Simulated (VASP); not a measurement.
# ScAlN2 (I4_1/amd) in VASP: notebook

One crystal, ScAlN2, is run at these levels: PBE; tasks: single point.

All numbers are computed with VASP 6.6.1; they aren't measurements. Logs are shortened: lines on timing, memory, paths and dates and some standing lists are left out, and cuts for length are marked.

**1. The undisturbed crystal**

The structure is tetragonal, space group I4_1/amd (No. 141). Conventional cell: a = 4.399 Å, b = 4.399 Å, c = 8.397 Å, α = 90.00°, β = 90.00°, γ = 90.00°. Sc (site symmetry -4m2) has 6 N at 2.20 Å as nearest neighbours. Al (site symmetry -4m2) is surrounded by 6 N at 1.99 to 2.20 Å. N (site symmetry 2mm) is surrounded by 3 Al at 1.99 to 2.20 Å and 3 Sc at 2.20 Å.

The cell comes from a database or a generator and needn't be the stable form of this composition.

**2. Single point, PBE**

INCAR reads:

```
SYSTEM = ScAlN2
ADDGRID  = .FALSE.      
ALGO     = Normal         ! electronic algorithm
EDIFF    = 1E-5           ! SCF threshold, eV
ENCUT    = 520            ! plane-wave cutoff, eV
GGA      = PE             ! functional
ISIF     = 2              ! what is computed and relaxed
ISMEAR   = 0              ! smearing method
LASPH    = .TRUE.         ! aspherical terms in the spheres
LCHARG   = .FALSE.        ! write CHGCAR
LREAL    = .FALSE.        ! projectors in reciprocal space
LWAVE    = .FALSE.        ! write WAVECAR
NELM     = 100            ! most SCF steps
PREC     = Accurate       ! precision mode
SIGMA    = 0.05           ! smearing width, eV
```

KPOINTS reads:

```
k-points
0
G
  6 6 6
  0 0 0
```

POSCAR reads:

```
ScAlN2
1.0
   -2.1994840000      2.1994840000      4.1986215000
    2.1994840000     -2.1994840000      4.1986215000
    2.1994840000      2.1994840000     -4.1986215000
Sc Al N
2 2 4
Direct
    0.0249300000      0.0218680000      0.0351080000
    0.7198370000      0.2671030000      0.4923180000
    0.4765170000      0.5115960000     -0.0129080000
    0.2484910000      0.7593750000      0.5245910000
    0.7367600000      0.7096570000     -0.0236770000
    0.0068390000      0.5017400000      0.4914030000
    0.2796040000      0.2446150000      0.0075380000
    0.4969160000      0.9859050000      0.4975910000
```

Potentials or basis: VASP PAW PBE potentials, release 64 (Sc_sv, Al, N).

Command:

```console
cat potpaw_PBE.64/Sc_sv/POTCAR potpaw_PBE.64/Al/POTCAR potpaw_PBE.64/N/POTCAR > POTCAR
mpirun -np 1 vasp_std > vasp.out
```

OUTCAR:

```text
SYSTEM = ScAlN2
   EDIFF = 1E-5
   ENCUT = 520
   GGA = PE
   ISIF = 2
   ISMEAR = 0
   LASPH = .TRUE.
   LREAL = .FALSE.
   NELM = 100
   PREC = Accurate

 Found    112 irreducible k-points:

 Following reciprocal coordinates:
            Coordinates               Weight
  0.000000  0.000000  0.000000      1.000000
  0.166667  0.000000 -0.000000      2.000000
  0.000000  0.166667 -0.000000      2.000000
  0.000000  0.166667 -0.166667      2.000000
  0.166667  0.000000 -0.166667      2.000000
  0.333333  0.000000  0.000000      2.000000
   k-points           NKPTS =    112   k-points in BZ     NKDIM =    112   number of bands    NBANDS=     29
   number of dos      NEDOS =    301   number of ions     NIONS =      8
   total plane-waves  NPLWV =  64000
   dimension x,y,z NGX =    40 NGY =   40 NGZ =   40
   dimension x,y,z NGXF=    80 NGYF=   80 NGZF=   80
   ions per type =               2   2   4
   NGX,Y,Z   is equivalent  to a cutoff of  12.73, 12.73, 12.73 a.u.
   NGXF,Y,Z  is equivalent  to a cutoff of  25.45, 25.45, 25.45 a.u.
 SYSTEM =  ScAlN2
   PREC   = accura    normal or accurate (medium, high low for compatibility)
   ISTART =      0    job   : 0-new  1-cont  2-samecut
   ICHARG =      2    charge: 1-file 2-atom 10-const
   ISPIN  =      1    spin polarized calculation?
   LNONCOLLINEAR =      F non collinear calculations
   LSORBIT =      F    spin-orbit coupling
   LASPH  =      T    aspherical Exc in radial PAW
   ENCUT  =  520.0 eV  38.22 Ry    6.18 a.u.   9.72  9.72  9.72*2*pi/ulx,y,z
   NELM   =    100;   NELMIN=  2; NELMDL= -5     # of ELM steps
   EDIFF  = 0.1E-04   stopping-criterion for ELM
   LREAL  =      F    real-space projection
   EDIFFG = 0.1E-03   stopping-criterion for IOM
   NSW    =      0    number of steps for IOM
   IBRION =     -1    ionic relax: 0-MD 1-quasi-New 2-CG
   NFREE  =      0    steps in history (QN), initial steepest desc. (CG)
   ISIF   =      2    stress and relaxation
   ISYM   =      2    0-nonsym 1-usesym 2-fastsym
   POTIM  = 0.5000    time-step for ionic-motion
   TEBEG  =    0.0;   TEEND  =   0.0 temperature during run
   PSTRESS=    0.0 pullay stress
   NELECT =      48.0000    total number of electrons
   NUPDOWN=      -1.0000    fix difference up-down
   EMIN   =  10.00;   EMAX   =-10.00  energy-range for DOS
   EFERMI =   0.00;   METHOD = LEGACY
   ISMEAR =     0;   SIGMA  =   0.05  broadening in eV -4-tet -1-fermi 0-gaus
   EFERMI_NEDOS =   21; number of points for ismear=-14 and -15
   IALGO  =     38    algorithm
   IMIX   =      4    mixing-type and parameters
     AMIX     =   0.40;   BMIX     =  1.00
     AMIX_MAG =   1.60;   BMIX_MAG =  1.00
  volume/ion in A,a.u.               =      10.16        68.54
  Fermi-wavevector in a.u.,A,eV,Ry     =   1.373681  2.595880 25.674176  1.886999
  Thomas-Fermi vector in A             =   2.499176
   LORBIT       =      0    0 simple, 1 ext, 2 COOP (PROOUT), +10 PAW based schemes
   GGA     = PE    functional components
   LHFCALC =     F    Hartree Fock is set to
   AEXX    =    0.0000 exact exchange contribution
   IVDW    =     0    specifies the selected vdW correction
   LEPSILON=     F    determine dielectric tensor
   LRPA    =     F    only Hartree local field effects (RPA)
 non-spin polarized calculation
 Gauss-broadening in eV      SIGMA  =   0.05
  energy-cutoff  :      520.00
  volume of cell :       81.25
 maximum number of plane-waves:      2224
   NGX = 19   NGY = 19   NGZ = 19

 number of electron      48.0000001 magnetization

 Free energy of the ion-electron system (eV)
  ---------------------------------------------------
  ext. energy  EPLUGINS =         0.00000000
  ---------------------------------------------------
  free energy    TOTEN  =       -64.21324251 eV

  energy without entropy =      -64.21324251  energy(sigma->0) =      -64.21324251

 E-fermi :   7.3572     XC(G=0): -11.9080

 val. band max:        7.0135969471   @ k =   0.0000   0.0000   0.0000
 cond. band min:       8.3392829511   @ k =   0.5000   0.5000   0.5000
 fundamental gap:      1.3256860040
 Fermi energy:         7.3572496225

 k-point     1 :       0.0000    0.0000    0.0000
  band No.  band energies     occupation
      1     -40.8380      2.00000
      2     -40.4952      2.00000
      3     -19.7806      2.00000
      4     -19.5893      2.00000
      5     -19.5658      2.00000
      6     -19.3029      2.00000
[... 21 lines left out ...]
     28      10.9535      0.00000
     29      11.2614      0.00000

 k-point     2 :       0.1667    0.0000   -0.0000
  band No.  band energies     occupation
      1     -40.8352      2.00000
      2     -40.4978      2.00000
      3     -19.7761      2.00000
      4     -19.5982      2.00000
      5     -19.5918      2.00000
      6     -19.2952      2.00000
[... 21 lines left out ...]
     28      11.4554      0.00000
     29      11.6619      0.00000

 k-point     3 :       0.0000    0.1667   -0.0000
  band No.  band energies     occupation
      1     -40.8362      2.00000
      2     -40.4967      2.00000
      3     -19.7770      2.00000
      4     -19.6099      2.00000
      5     -19.5704      2.00000
      6     -19.3020      2.00000
[... 21 lines left out ...]
     28      11.3419      0.00000
     29      11.6290      0.00000

 k-point     4 :       0.0000    0.1667   -0.1667
  band No.  band energies     occupation
      1     -40.8364      2.00000
      2     -40.4964      2.00000
      3     -19.7924      2.00000
      4     -19.5918      2.00000
      5     -19.5895      2.00000
      6     -19.2977      2.00000
[... 21 lines left out ...]
     28      11.2601      0.00000
     29      11.5578      0.00000

 k-point     5 :       0.1667    0.0000   -0.1667
  band No.  band energies     occupation
      1     -40.8363      2.00000
      2     -40.4966      2.00000
      3     -19.7785      2.00000
      4     -19.6104      2.00000
      5     -19.5697      2.00000
      6     -19.3016      2.00000
[... 21 lines left out ...]
     28      11.2851      0.00000
     29      11.6024      0.00000

 k-point     6 :       0.3333    0.0000    0.0000
  band No.  band energies     occupation
      1     -40.8296      2.00000
      2     -40.5029      2.00000
      3     -19.7678      2.00000
      4     -19.6473      2.00000
      5     -19.6074      2.00000
      6     -19.2805      2.00000
[... 21 lines left out ...]
     28      11.8016      0.00000
     29      11.9622      0.00000

 [... further k-points ...]

------------------------ aborting loop because EDIFF is reached ----------------------------------------

  FORCE on cell =-STRESS in cart. coord.  units (eV):
  Direction    XX          YY          ZZ          XY          YZ          ZX
  --------------------------------------------------------------------------------------
  -------------------------------------------------------------------------------------
  Total        2.9995901      2.5592602      1.2708813      0.2701313      1.5385171      0.0128278
  in kB       59.1512831     50.4680696     25.0615105      5.3269324     30.3392327      0.2529617
  external PRESSURE =      44.8936210 kB  Pullay stress =       0.0000000 kB

 VOLUME and BASIS-vectors are now :
 -----------------------------------------------------------------------------
  energy-cutoff  :      520.00
  volume of cell :       81.25
      direct lattice vectors                 reciprocal lattice vectors
    -2.199484000  2.199484000  4.198621500     0.000000000  0.227326046  0.119086705
     2.199484000 -2.199484000  4.198621500     0.227326046  0.000000000  0.119086705
     2.199484000  2.199484000 -4.198621500     0.227326046  0.227326046  0.000000000

 POSITION                                       TOTAL-FORCE (eV/Angst)
 -----------------------------------------------------------------------------------
      0.07048      0.08395      0.04908        -0.715495     -1.511338     -1.373909
      0.08706      2.07863      2.07673        -1.347508      2.543299      0.777423
      2.24825      2.09394      0.00429         0.003787      0.845082     -0.341309
      2.27751      0.03015      2.02909        -0.147053     -0.343808      1.025898
      2.08779      2.20702      1.97375         2.073008      0.037818      0.074714
      2.16936     -0.00769      0.07212         0.664834      0.653392      0.290819
     -0.06038      0.09354      2.16935        -0.234251     -2.048872      0.579032
      2.16997      0.01892      4.13661        -0.297322     -0.175573     -1.032668
 -----------------------------------------------------------------------------------
    total drift:                                0.000389     -0.000514      0.002942

  FREE ENERGIE OF THE ION-ELECTRON SYSTEM (eV)
  ---------------------------------------------------
  free  energy   TOTEN  =       -64.2132425131 eV

  energy  without entropy=      -64.2132425131  energy(sigma->0) =      -64.21324251
```

It took 4.7 min on 1 thread of Intel Xeon Platinum 8259CL at 2.50GHz (Skylake/Cascade Lake), shared host; peak memory 0.4 GiB.

These settings aren't checked as converged: the numbers below hold their error.

Results:

```
Free energy            : -64.2132 eV
Pressure               : 4.5 GPa
Largest force          : 2.981 eV/Å
Band gap on the k mesh : 1.33 eV, indirect (least direct gap 1.78 eV)
```

**3. Single point, PBE**

INCAR reads:

```
SYSTEM = ScAlN2
  PREC = Accurate
  ENCUT = 900
  EDIFF = 1E-8
  ISMEAR = 0
  SIGMA = 0.05
  LREAL = .FALSE.
  LASPH = .TRUE.
  NELM = 100
  ALGO = Normal
  ISIF = 2
  LWAVE = .FALSE.
  LCHARG = .FALSE.
  GGA = PE
  ADDGRID = .FALSE.
```

KPOINTS reads:

```
Automatic mesh
0
G
  7 7 7
  0 0 0
```

POSCAR is that of step 2.

Potentials or basis: VASP PAW PBE potentials, release 64 (Sc_sv, Al, N).

Command:

```console
cat potpaw_PBE.64/Sc_sv/POTCAR potpaw_PBE.64/Al/POTCAR potpaw_PBE.64/N/POTCAR > POTCAR
mpirun -np 1 vasp_std > vasp.out
```

OUTCAR:

```text
SYSTEM = ScAlN2
   PREC = Accurate
   ENCUT = 900
   EDIFF = 1E-8
   ISMEAR = 0
   LREAL = .FALSE.
   LASPH = .TRUE.
   NELM = 100
   ISIF = 2
   GGA = PE

 ion  position               nearest neighbor table
   1  0.025  0.022  0.035-   6 2.10   7 2.12   8 2.14   8 2.27   5 2.28   6 2.30   2 2.84   4 2.95
                             3 2.96   4 2.97   3 3.00   2 3.09   4 3.09   2 3.11   2 3.15   4 3.16
   2  0.720  0.267  0.492-   7 1.99   5 2.01   8 2.15   6 2.20   5 2.40   7 2.42   1 2.84   3 2.99
                             4 3.00   4 3.01   3 3.05   3 3.05   3 3.07   1 3.09   1 3.11   1 3.15
   3  0.477  0.512  0.987-   5 1.98   7 2.05   6 2.10   8 2.13   8 2.28   6 2.30   4 2.89   1 2.96
                             2 2.99   1 3.00   2 3.05   2 3.05   2 3.07   4 3.07   4 3.09   4 3.12
   4  0.248  0.759  0.525-   6 1.96   7 2.07   8 2.11   5 2.19   5 2.23   7 2.34   3 2.89   1 2.95
                             1 2.97   2 3.00   2 3.01   3 3.07   1 3.09   3 3.09   3 3.12   1 3.16
   5  0.737  0.710  0.976-   3 1.98   2 2.01   4 2.19   4 2.23   1 2.28   2 2.40
   6  0.007  0.502  0.491-   4 1.96   1 2.10   3 2.10   2 2.20   3 2.30   1 2.30
   7  0.280  0.245  0.008-   2 1.99   3 2.05   4 2.07   1 2.12   4 2.34   2 2.42
   8  0.497  0.986  0.498-   4 2.11   3 2.13   1 2.14   2 2.15   1 2.27   3 2.28

  LATTYP: Found a body centered tetragonal cell.
 ALAT       =     4.3989680000
 C/A-ratio  =     1.9089120448

  Lattice vectors:

 A1 = (  -2.1994840000,   2.1994840000,   4.1986215000)
 A2 = (   2.1994840000,  -2.1994840000,   4.1986215000)
 A3 = (   2.1994840000,   2.1994840000,  -4.1986215000)

Analysis of symmetry for initial positions (statically):
=====================================================================
 Subroutine PRICEL returns:
 Original cell was already a primitive cell.

 Routine SETGRP: Setting up the symmetry group for a
 body centered tetragonal supercell.

 Subroutine GETGRP returns: Found  1 space group operations
 (whereof  1 operations were pure point group operations)
 out of a pool of 16 trial point group operations.

[... 154 lines left out ...]
   IVDW    =     0    specifies the selected vdW correction
   LEPSILON=     F    determine dielectric tensor
   LRPA    =     F    only Hartree local field effects (RPA)
 non-spin polarized calculation
 Gauss-broadening in eV      SIGMA  =   0.05
  energy-cutoff  :      900.00
  volume of cell :       81.25
 maximum number of plane-waves:      5014
 NGX is ok and might be reduce to    54
   NGX = 25   NGY = 25   NGZ = 25

 number of electron      48.0000000 magnetization

 Free energy of the ion-electron system (eV)
  ---------------------------------------------------
  ext. energy  EPLUGINS =         0.00000000
  ---------------------------------------------------
  free energy    TOTEN  =       -64.23942515 eV

  energy without entropy =      -64.23942515  energy(sigma->0) =      -64.23942515

 E-fermi :   7.3316     XC(G=0): -11.9086

 val. band max:        7.0134106017   @ k =   0.0000   0.0000   0.0000
 cond. band min:       8.4295970414   @ k =  -0.4286   0.4286   0.4286
 fundamental gap:      1.4161864397
 Fermi energy:         7.3316477771

 k-point     1 :       0.0000    0.0000    0.0000
  band No.  band energies     occupation
      1     -40.8353      2.00000
      2     -40.4929      2.00000
      3     -19.7787      2.00000
      4     -19.5873      2.00000
      5     -19.5639      2.00000
      6     -19.3012      2.00000
[... 757 lines left out ...]
     28      11.7289      0.00000
     29      12.1266      0.00000

 [... further k-points ...]

------------------------ aborting loop because EDIFF is reached ----------------------------------------

  FORCE on cell =-STRESS in cart. coord.  units (eV):
  Direction    XX          YY          ZZ          XY          YZ          ZX
  --------------------------------------------------------------------------------------
  -------------------------------------------------------------------------------------
  Total        3.0860672      2.6460429      1.3713035      0.2698455      1.5395182      0.0132417
  in kB       60.8565924     52.1794053     27.0418142      5.3212962     30.3589726      0.2611227
  external PRESSURE =      46.6926040 kB  Pullay stress =       0.0000000 kB

 VOLUME and BASIS-vectors are now :
 -----------------------------------------------------------------------------
  energy-cutoff  :      900.00
  volume of cell :       81.25
      direct lattice vectors                 reciprocal lattice vectors
    -2.199484000  2.199484000  4.198621500     0.000000000  0.227326046  0.119086705
     2.199484000 -2.199484000  4.198621500     0.227326046  0.000000000  0.119086705
     2.199484000  2.199484000 -4.198621500     0.227326046  0.227326046  0.000000000

 POSITION                                       TOTAL-FORCE (eV/Angst)
 -----------------------------------------------------------------------------------
      0.07048      0.08395      0.04908        -0.717310     -1.515221     -1.378179
      0.08706      2.07863      2.07673        -1.349323      2.547282      0.778867
      2.24825      2.09394      0.00429         0.003186      0.845460     -0.341683
      2.27751      0.03015      2.02909        -0.147379     -0.343926      1.026208
      2.08779      2.20702      1.97375         2.074420      0.037827      0.075741
      2.16936     -0.00769      0.07212         0.666669      0.652472      0.291892
     -0.06038      0.09354      2.16935        -0.233433     -2.050034      0.580826
      2.16997      0.01892      4.13661        -0.296830     -0.173860     -1.033671
 -----------------------------------------------------------------------------------
    total drift:                                0.000114     -0.000050      0.000002

  FREE ENERGIE OF THE ION-ELECTRON SYSTEM (eV)
  ---------------------------------------------------
  free  energy   TOTEN  =       -64.2394251484 eV

  energy  without entropy=      -64.2394251484  energy(sigma->0) =      -64.23942515
```

Run time: 21 min. Hardware: 1 thread of AMD EPYC 9R14 (Zen 4), shared host; peak memory 0.95 GiB.

Results:

- Free energy: -64.2394 eV
- Pressure: 4.7 GPa
- Largest force: 2.986 eV/Å
- Band gap on the k mesh: 1.42 eV, indirect (least direct gap 1.78 eV)

Forces in eV/Å, atoms in the order of the input:
```
Sc  -0.717 -1.515 -1.378
Sc  -1.349  2.547  0.779
Al   0.003  0.845 -0.342
Al  -0.147 -0.344  1.026
N    2.074  0.038  0.076
N    0.667  0.652  0.292
N   -0.233 -2.050  0.581
N   -0.297 -0.174 -1.034
```

Stress tensor (GPa, compression positive):
```
6.09 0.53 0.03
0.53 5.22 3.04
0.03 3.04 2.70
```

Caveat: an odd mesh through Γ misses points on the zone boundary, where band edges often lie.

**4. For comparison**

An earlier run on the cell as given: functional PBE; potentials or basis VASP PAW PBE potentials, release 64 (Sc_sv, Al, N); cutoff 520 eV; k mesh 9 × 9 × 9; occupations fermi-dirac, width 0.05 eV; no spin polarisation.

* Pressure: 0.0 GPa
* Band gap on the k mesh: 1.00 eV, indirect (least direct gap 1.05 eV)
